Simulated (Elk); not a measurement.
# MgO (Fm-3m) in Elk: settings compared, part 2 of 2

Elk 11.2.3 (patched build). Earlier steps stand in the parts before.

### 3 Equation of state, LDA, 8.67 Å³/atom (volume scaled by 0.94)

elk.in reads:

```
tasks
  0

xctype
  3

rgkmax
  10.0

gmaxvr
  20.0

lmaxapw
  10

lmaxo
  8

nrmtscf
  1.5

nxlo
  2

lorbcnd
  .true.

nempty
  8

epspot
  1e-06

epsengy
  1e-05

maxscl
  120

stype
  3

swidth
  0.001837466

tforce
  .true.

sppath
  './'

avec
  0.00000000000 3.88186299764 3.88186299764
  3.88186299764 0.00000000000 3.88186299764
  3.88186299764 3.88186299764 0.00000000000

atoms
  2
  'Mg.in'
  1
  0.0000000000 0.0000000000 0.0000000000   0.000 0.000 0.000
  'O.in'
  1
  0.5000000000 0.5000000000 0.5000000000   0.000 0.000 0.000

ngridk
  11 11 11
```

Mg.in reads:

```
 'Mg'                                       : spsymb
 'magnesium'                                : spname
  -12.0000                                  : spzn
   44305.30466                              : spmass
  0.577350E-06    2.0300    43.7580    400    : rminsp, rmt, rmaxsp, nrmt
   5                                        : nstsp
   1   0   1   2.00000  T                   : nsp, lsp, ksp, occsp, spcore
   2   0   1   2.00000  F
   2   1   1   2.00000  F
   2   1   2   4.00000  F
   3   0   1   2.00000  F
   1                                        : apword
    0.1500   0  F                           : apwe0, apwdm, apwve
   0                                        : nlx
  5    : nlorb
   0   2                                    : lorbl, lorbord
    0.1500   0  F                           : lorbe0, lorbdm, lorbve
    0.1500   1  F
   1   2                                    : lorbl, lorbord
    0.1500   0  F                           : lorbe0, lorbdm, lorbve
    0.1500   1  F
   0   2                                    : lorbl, lorbord
    0.1500   0  F                           : lorbe0, lorbdm, lorbve
   -2.9139   0  T
   1   2                                    : lorbl, lorbord
    0.1500   0  F                           : lorbe0, lorbdm, lorbve
   -1.7134   0  T
   2   2
    0.3000   0  F
    0.3000   1  F
```

O.in reads:

```
 'O'                                        : spsymb
 'oxygen'                                   : spname
  -8.00000                                  : spzn
   29165.12205                              : spmass
  0.707107E-06    1.6600    30.4661    300    : rminsp, rmt, rmaxsp, nrmt
   4                                        : nstsp
   1   0   1   2.00000  T                   : nsp, lsp, ksp, occsp, spcore
   2   0   1   2.00000  F
   2   1   1   2.00000  F
   2   1   2   2.00000  F
   1                                        : apword
    0.1500   0  F                           : apwe0, apwdm, apwve
   0                                        : nlx
   3                                        : nlorb
   0   2                                    : lorbl, lorbord
    0.1500   0  F                           : lorbe0, lorbdm, lorbve
    0.1500   1  F
   1   2                                    : lorbl, lorbord
    0.1500   0  F                           : lorbe0, lorbdm, lorbve
    0.1500   1  F
   0   2                                    : lorbl, lorbord
    0.1500   0  F                           : lorbe0, lorbdm, lorbve
   -0.8727   0  T
```

Potentials or basis: APW+lo converged.

The run is started by

```bash
$ OMP_NUM_THREADS=2 elk
```

Wall time 63 s (2 threads of Arm Neoverse N1, shared host); peak memory 0.13 GiB.

The run converged. Its results:

```
Free energy            : -7468.6855 eV
Band gap on the k mesh : 5.42 eV, direct
```

### 4 Equation of state, LDA, 8.85 Å³/atom (volume scaled by 0.96)

Edit elk.in of step 3 so:

```diff
@@ -52,5 +52,5 @@
 avec
-  0.00000000000 3.88186299764 3.88186299764
-  3.88186299764 0.00000000000 3.88186299764
-  3.88186299764 3.88186299764 0.00000000000
+  0.00000000000 3.90920096175 3.90920096175
+  3.90920096175 0.00000000000 3.90920096175
+  3.90920096175 3.90920096175 0.00000000000
```

Mg.in is that of step 3.

O.in is that of step 3.

The run is started by

```bash
$ OMP_NUM_THREADS=2 elk
```

It took 65 s on 2 threads of Arm Neoverse N1, shared host; peak memory 0.13 GiB.

The run converged. Its results:

| Property | Result |
| --- | --- |
| Free energy | -7468.6971 eV |
| Band gap on the k mesh | 5.20 eV, direct |

### 5 Equation of state, LDA, 9.04 Å³/atom (volume scaled by 0.98)

Edit elk.in of step 4 so:

```diff
@@ -52,5 +52,5 @@
 avec
-  0.00000000000 3.90920096175 3.90920096175
-  3.90920096175 0.00000000000 3.90920096175
-  3.90920096175 3.90920096175 0.00000000000
+  0.00000000000 3.93616182043 3.93616182043
+  3.93616182043 0.00000000000 3.93616182043
+  3.93616182043 3.93616182043 0.00000000000
```

Mg.in is that of step 4.

O.in is that of step 4.

The run is started by

```bash
$ OMP_NUM_THREADS=2 elk
```

Wall time 67 s (2 threads of Arm Neoverse N1, shared host); peak memory 0.13 GiB.

The run converged. Its results:

| Quantity | Value |
| --- | --- |
| Free energy | -7468.6999 eV |
| Band gap on the k mesh | 4.99 eV, direct |

### 6 Equation of state, LDA, 9.22 Å³/atom

Edit elk.in of step 5 so:

```diff
@@ -52,5 +52,5 @@
 avec
-  0.00000000000 3.93616182043 3.93616182043
-  3.93616182043 0.00000000000 3.93616182043
-  3.93616182043 3.93616182043 0.00000000000
+  0.00000000000 3.96275831516 3.96275831516
+  3.96275831516 0.00000000000 3.96275831516
+  3.96275831516 3.96275831516 0.00000000000
```

Mg.in is that of step 5.

O.in is that of step 5.

Potentials or basis: APW+lo converged.

The run is started by

```bash
$ OMP_NUM_THREADS=2 elk
```

It took 69 s on 2 threads of Arm Neoverse N1, shared host; peak memory 0.13 GiB.

It converged, with:

```
Free energy            : -7468.6947 eV
Band gap on the k mesh : 4.78 eV, direct
```

### 7 Equation of state, LDA, 9.41 Å³/atom (volume scaled by 1.02)

Edit elk.in of step 6 so:

```diff
@@ -52,5 +52,5 @@
 avec
-  0.00000000000 3.96275831516 3.96275831516
-  3.96275831516 0.00000000000 3.96275831516
-  3.96275831516 3.96275831516 0.00000000000
+  0.00000000000 3.98900251259 3.98900251259
+  3.98900251259 0.00000000000 3.98900251259
+  3.98900251259 3.98900251259 0.00000000000
```

Mg.in is that of step 6.

O.in is that of step 6.

The run is started by

```bash
$ OMP_NUM_THREADS=2 elk
```

Wall time 70 s (2 threads of Arm Neoverse N1, shared host); peak memory 0.14 GiB.

It converged, with:

| Property | Result |
| --- | --- |
| Free energy | -7468.6823 eV |
| Band gap on the k mesh | 4.59 eV, direct |

### 8 Equation of state, LDA, 9.59 Å³/atom (volume scaled by 1.04)

Edit elk.in of step 7 so:

```diff
@@ -52,5 +52,5 @@
 avec
-  0.00000000000 3.98900251259 3.98900251259
-  3.98900251259 0.00000000000 3.98900251259
-  3.98900251259 3.98900251259 0.00000000000
+  0.00000000000 4.01490585200 4.01490585200
+  4.01490585200 0.00000000000 4.01490585200
+  4.01490585200 4.01490585200 0.00000000000
```

Mg.in is that of step 7.

O.in is that of step 7.

The run is started by

```bash
$ OMP_NUM_THREADS=2 elk
```

Run time: 72 s. Hardware: 2 threads of Arm Neoverse N1, shared host; peak memory 0.14 GiB.

Results (log left out):

| Item | Value |
| --- | --- |
| Free energy | -7468.6634 eV |
| Band gap on the k mesh | 4.41 eV, direct |

### 9 Equation of state, LDA, 9.77 Å³/atom (volume scaled by 1.06)

Edit elk.in of step 8 so:

```diff
@@ -52,5 +52,5 @@
 avec
-  0.00000000000 4.01490585200 4.01490585200
-  4.01490585200 0.00000000000 4.01490585200
-  4.01490585200 4.01490585200 0.00000000000
+  0.00000000000 4.04047919023 4.04047919023
+  4.04047919023 0.00000000000 4.04047919023
+  4.04047919023 4.04047919023 0.00000000000
```

Mg.in is that of step 8.

O.in is that of step 8.

Potentials or basis: APW+lo converged.

The run is started by

```bash
$ OMP_NUM_THREADS=2 elk
```

Wall time 74 s (2 threads of Arm Neoverse N1, shared host); peak memory 0.14 GiB.

The run converged. Its results:

```yaml
Free_energy: -7468.6387 eV
Band_gap_on_the_k_mesh: 4.23 eV, direct
```

### 10 Equation of state, LDA

Potentials or basis: APW+lo converged.

No new run: the results of the series are fitted here.

Results:

```
Equilibrium volume                      : 9.01 Å³/atom
Bulk modulus                            : 172 GPa
Pressure derivative of the bulk modulus : 4.1
```

Energy against volume, from the lowest point:
| volume (Å³/atom) | energy (meV/atom) |
| --- | --- |
| 8.668 | 7.20 |
| 8.853 | 1.39 |
| 9.037 | 0.00 |
| 9.221 | 2.61 |
| 9.406 | 8.82 |
| 9.590 | 18.25 |
| 9.775 | 30.61 |

### 11 Against experiment

Step 2. A measured gap of MgO is 7.83 eV (quoted in “Electronic structure of alkaline earth and post-transition metal oxides”, 2009, arxiv:0908.1581); the calculated 7.16 eV misses it by -0.67 eV. The value is that of TB-mBJ, without temperature or zero-point motion. The cell is a database's relaxed one, not the measured one, which moves gaps too.
